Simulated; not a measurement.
The system is HfS2.

```
CELL_PARAMETERS angstrom
3.63966 0.00000 0.00000
-1.81983 3.15204 0.00000
0.00000 0.00000 6.05556
ATOMIC_POSITIONS crystal
Hf 0.00000 0.00000 0.00000
S 0.33333 0.66667 0.23605
S 0.66667 0.33333 0.76395
```

The cell is a database's computed one.

| Quantity | Value |
| --- | --- |
| Program | unnamed code |
| Task | relaxation of cell and atoms |
| Functional | PBE |
| Dispersion | D4 |
| Potentials or basis | built-in PAW |
| Cutoff | 420 eV (not typed: the program's choice for these potentials) |
| k mesh | 8 × 8 × 5 |
| Occupations | fermi-dirac, width 0.05 eV |
| Spin | no spin polarisation |

At the start: volume 23.16 Å³/atom.

Question: Where does the relaxation end?

Answer: It ends after 6 steps and the volume is 22.14 Å³/atom (-4.4 %); space group P-3m1 (No. 164, to 0.05 Å).

Step by step:
```
step  energy change (eV)  largest force (eV/Å)  volume (Å³)
   1              0.0000                0.2170        69.47
   2             -0.0115                0.0164        67.78
   3             -0.0139                0.0242        66.53
   4             -0.0141                0.0087        66.39
   5             -0.0141                0.0003        66.41
   6             -0.0137                0.0005        66.41
```

Final structure:
```xyz
3
Lattice="3.6170 0.0000 0.0000 -1.8085 3.1324 0.0000 0.0000 0.0000 5.8613" Properties=species:S:1:pos:R:3 pbc="T T T"
Hf    0.0000    0.0000    0.0000
S     0.0000    2.0883    1.4532
S     1.8085    1.0441    4.4081
```

Caveat: the plane-wave basis is chosen anew once the cell has moved, so the energies of steps on either side of that aren't comparable.

The PBE+D4 cell relaxation behind this (3 atoms in its input) took 12 s of wall time on 2 threads of Intel Xeon Platinum 8488C (Sapphire Rapids), with a peak memory of 0.45 GiB. Launch command: `dft run input.yaml --threads 2 --pin off --max-ram 5632MiB --backend cpu --events-out ev --progress --plain --runs-dir out`. The host was shared, and the program was a development build.
